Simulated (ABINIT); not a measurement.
A run of ABINIT 10.8.3 (patched build):

The input run.abi:

```
# Pseudopotentials
pp_dirpath "./"
pseudos "As.hgh, Ga.hgh"

# Structure
acell 3.9935904432 3.9935904432 6.58610919 Angstrom
rprim
     1.0000000000     0.0000000000     0.0000000000
    -0.5000000000     0.8660254038     0.0000000000
     0.0000000000     0.0000000000     1.0000000000
ntypat 2
znucl 33 31
natom 4
typat 1 1 2 2
xcart
     1.9967952218     1.1528502586     5.7563641512
    -0.0000000002     2.3057005175     2.4633095562
     1.9967952218     1.1528502586     3.2929498759
    -0.0000000002     2.3057005175     6.5860044709 Angstrom

# Plane-wave basis
ecut 13.0

# k points
kptopt 1
ngkpt 6 6 3
nshiftk 1
shiftk 0.0 0.0 0.0

# Exchange and correlation
ixc 7

# Bands and occupations
nband 12
occopt 3
tsmear 0.00183747

# SCF cycle
nstep 100
tolvrs 1.0e-10

# Output
iomode 3
prtwf 0
prtden 0
prteig 0
prtebands 0
prtvol 2
```

Potentials or basis: HGH LDA.

Run with:

```sh
$ abinit run.abi > log 2>&1
```

Hardware: 1 thread of Arm Neoverse V1, with other jobs on the host.

Q: How long does it take, and how much memory?

A: It took 6.4 s on 1 thread of Arm Neoverse V1 (shared host), peak memory 0.06 GiB. Counts: scf iterations 9, k points 14, bands 12, plane waves 1398.
